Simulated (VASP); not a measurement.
# HgTe (Fm-3m) in VASP: equation of state, part 2 of 2

VASP 6.6.1. The steps go on from the part before.

### Step 6. Equation of state, PBE, 33.44 Å³/atom (volume scaled by 1.04)

Input file INCAR:

```
SYSTEM = HgTe
PREC = Accurate
ENCUT = 520
EDIFF = 1E-7
ISMEAR = -1
SIGMA = 0.05
LREAL = .False.
LASPH = .True.
NELM = 100
ALGO = Normal
ISIF = 2
LWAVE = .False.
LCHARG = .False.
GGA = PE
NBANDS = 16
```

Input file KPOINTS:

```
Automatic mesh
0
Gamma
  7 7 7
  0 0 0
```

Input file POSCAR:

```
HgTe
1.0
    0.0000000000      3.2218469041      3.2218469041
    3.2218469041      0.0000000000      3.2218469041
    3.2218469041      3.2218469041      0.0000000000
Hg Te
1 1
Direct
    0.0000000000      0.0000000000      0.0000000000
    0.5000000000      0.5000000000      0.5000000000
```

Potentials or basis: VASP PAW PBE potentials, release 64 (Hg, Te).

Command:

```
$ cat potpaw_PBE.64/Hg/POTCAR potpaw_PBE.64/Te/POTCAR > POTCAR
$ mpirun -np 1 vasp_std > vasp.out
```

OUTCAR:

```text
SYSTEM = HgTe
   PREC = Accurate
   ENCUT = 520
   EDIFF = 1E-7
   ISMEAR = -1
   LREAL = .False.
   LASPH = .True.
   NELM = 100
   ISIF = 2
   GGA = PE

 ion  position               nearest neighbor table
   1  0.000  0.000  0.000-   2 3.22   2 3.22   2 3.22   2 3.22   2 3.22   2 3.22
   2  0.500  0.500  0.500-   1 3.22   1 3.22   1 3.22   1 3.22   1 3.22   1 3.22

  LATTYP: Found a face centered cubic cell.
 ALAT       =     6.4436938082

  Lattice vectors:

 A1 = (   0.0000000000,   3.2218469041,   3.2218469041)
 A2 = (   3.2218469041,   0.0000000000,   3.2218469041)
 A3 = (   3.2218469041,   3.2218469041,   0.0000000000)

Analysis of symmetry for initial positions (statically):
=====================================================================
 Subroutine PRICEL returns:
 Original cell was already a primitive cell.

 Routine SETGRP: Setting up the symmetry group for a
 face centered cubic supercell.

 Subroutine GETGRP returns: Found 48 space group operations
 (whereof 48 operations were pure point group operations)
 out of a pool of 48 trial point group operations.

The static configuration has the point symmetry O_h .
[... 154 lines left out ...]

  energy without entropy =       -3.20769313  energy(sigma->0) =       -3.21247989

 E-fermi :   2.7235     XC(G=0):  -9.0993

 val. band max:        2.7121216647   @ k =  -0.1429   0.1429   0.0000
 cond. band min:       2.8034159544   @ k =   0.4286   0.0000   0.0000
 fundamental gap:      0.0912942897
 Fermi energy:         2.7235051834

 k-point     1 :       0.0000    0.0000    0.0000
  band No.  band energies     occupation
      1      -8.3390      2.00000
      2      -3.4584      2.00000
      3      -3.4584      2.00000
      4      -3.4117      2.00000
      5      -3.4117      2.00000
      6      -3.4117      2.00000
[... 357 lines left out ...]
      3      -3.4385      2.00000
      4      -3.3823      2.00000
      5      -3.2716      2.00000
      6      -3.0935      2.00000
[... 8 lines left out ...]
     15      12.6001      0.00000
     16      14.7073      0.00000

------------------------ aborting loop because EDIFF is reached ----------------------------------------

  FORCE on cell =-STRESS in cart. coord.  units (eV):
  Direction    XX          YY          ZZ          XY          YZ          ZX
  --------------------------------------------------------------------------------------
  -------------------------------------------------------------------------------------
  Total       -1.8871693     -1.8871693     -1.8871693      0.0000000     -0.0000000      0.0000000
  in kB      -45.2039882    -45.2039882    -45.2039882      0.0000000     -0.0000000      0.0000000
  external PRESSURE =     -45.2039882 kB  Pullay stress =       0.0000000 kB

 VOLUME and BASIS-vectors are now :
 -----------------------------------------------------------------------------
  energy-cutoff  :      520.00
  volume of cell :       66.89
      direct lattice vectors                 reciprocal lattice vectors
     0.000000000  3.221846904  3.221846904    -0.155190490  0.155190490  0.155190490
     3.221846904  0.000000000  3.221846904     0.155190490 -0.155190490  0.155190490
     3.221846904  3.221846904  0.000000000     0.155190490  0.155190490 -0.155190490

 POSITION                                       TOTAL-FORCE (eV/Angst)
 -----------------------------------------------------------------------------------
      0.00000      0.00000      0.00000         0.000000     -0.000000      0.000000
      3.22185      3.22185      3.22185        -0.000000      0.000000     -0.000000
 -----------------------------------------------------------------------------------
    total drift:                               -0.000000      0.000000      0.000000

  FREE ENERGIE OF THE ION-ELECTRON SYSTEM (eV)
  ---------------------------------------------------
  free  energy   TOTEN  =        -3.2172666598 eV

  energy  without entropy=       -3.2076931266  energy(sigma->0) =       -3.21247989
```

stdout:

```text
POSCAR found type information on POSCAR HgTe
 POSCAR found :  2 types and       2 ions
 scaLAPACK will be used
 LDA part: xc-table for (Slater+PW92), standard interpolation
 POSCAR, INCAR and KPOINTS ok, starting setup
 FFT: planning ... GRIDC
 FFT: planning ... GRID_SOFT
 FFT: planning ... GRID
 WAVECAR not read
 entering main loop
```

It took 21 s on 1 thread of Intel Xeon Platinum 8488C (Sapphire Rapids), shared host; peak memory 0.21 GiB.

What came out:

| Quantity | Value |
| --- | --- |
| Free energy | -3.2173 eV |
| Pressure | -4.5 GPa |
| Band gap on the k mesh | none (metal or under the smearing width) |

### Step 7. Equation of state, PBE, 34.09 Å³/atom (volume scaled by 1.06)

Input file INCAR:

```
PREC = Accurate
ENCUT = 520
EDIFF = 1E-7
ISMEAR = -1
SIGMA = 0.05
LREAL = F
LASPH = T
NELM = 60
ALGO = Normal
ISIF = 2
LWAVE = F
LCHARG = F
GGA = PE
NBANDS = 16
```

Input file KPOINTS:

```
Automatic mesh
0
Gamma
  7 7 7
```

Input file POSCAR:

```
HgTe
1.0
    0.0000000000      3.2423687753      3.2423687753
    3.2423687753      0.0000000000      3.2423687753
    3.2423687753      3.2423687753      0.0000000000
Hg Te
1 1
Direct
    0.0000000000      0.0000000000      0.0000000000
    0.5000000000      0.5000000000      0.5000000000
```

Command:

```
$ cat potpaw_PBE.64/Hg/POTCAR potpaw_PBE.64/Te/POTCAR > POTCAR
$ mpirun -np 1 vasp_std > vasp.out
```

Run time: 22 s. Hardware: 1 thread of Intel Xeon Platinum 8488C (Sapphire Rapids), shared host; peak memory 0.21 GiB.

It converged, with:

| Quantity | Value |
| --- | --- |
| Free energy | -3.1799 eV |
| Pressure | -4.9 GPa |
| Band gap on the k mesh | none (metal or under the smearing width) |

### Step 8. Equation of state, PBE

Potentials or basis: VASP PAW PBE potentials, release 64 (Hg, Te).

No new run: the results of the series are fitted here.

Results:

```
Equilibrium volume : 29.00 Å³/atom (rough: see the caveat)
Bulk modulus       : 47 GPa (rough)
```

Energy against volume, from the lowest point:
```tsv
volume (Å³/atom)	energy (meV/atom)
30.228	0.00
30.871	8.45
31.514	19.63
32.157	33.13
32.801	48.66
33.444	65.88
34.087	84.57
```

Caveat: the minimum lies near or beyond the end of the volumes run.
